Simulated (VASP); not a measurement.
A run of VASP 6.6.1:

The input INCAR:

```
ALGO     = Fast           # electronic algorithm
EDIFF    = 1E-7           # SCF threshold, eV
EDIFFG   = -0.002         # ionic threshold
ENCUT    = 520            # plane-wave cutoff, eV
IBRION   = 2              # ionic algorithm
ISIF     = 2              # what is computed and relaxed
ISMEAR   = 0              # smearing method
LASPH    = True           # aspherical terms in the spheres
LCHARG   = False          # write CHGCAR
LREAL    = False          # projectors in reciprocal space
LWAVE    = False          # write WAVECAR
NELM     = 100            # most SCF steps
NSW      = 80             # ionic steps
PREC     = Accurate       # precision mode
SIGMA    = 0.02           # smearing width, eV
```

The input KPOINTS:

```
k-points
0
Gamma
  9 9 6
```

The input POSCAR:

```
GaP                                     
1.0
    3.7747327517     -0.0000000000      0.0000000000
   -1.8873663759      3.2690144610      0.0000000000
   -0.0000000000      0.0000000000      6.2269330127
  Ga              P             
     2     2
Direct
     0.6666666699999979    0.3333333300000021    0.5001315581395188
     0.3333333300000021    0.6666666699999979    0.0001315581395188
     0.6666666699999979    0.3333333300000021    0.8738684418604764
     0.3333333300000021    0.6666666699999979    0.3738684418604765
```

Potentials or basis: VASP PAW LDA potentials, release 64 (Ga_d, P).

The run is started by

```console
$ cat potpaw_LDA.64/Ga_d/POTCAR potpaw_LDA.64/P/POTCAR > POTCAR
$ mpirun -np 1 vasp_std > vasp.out
```

Hardware: 1 thread of Intel(R) Xeon(R) Platinum 8259CL CPU @ 2.50GHz (Skylake/Cascade Lake), with other jobs on the host.

**Question.** How long does it take, and how much memory?

**Answer.** Run time: 100 s on 1 thread of Intel(R) Xeon(R) Platinum 8259CL CPU @ 2.50GHz (Skylake/Cascade Lake) (shared host), peak memory 0.21 GiB. Counts: scf iterations 23, k points 48, ion steps 2.
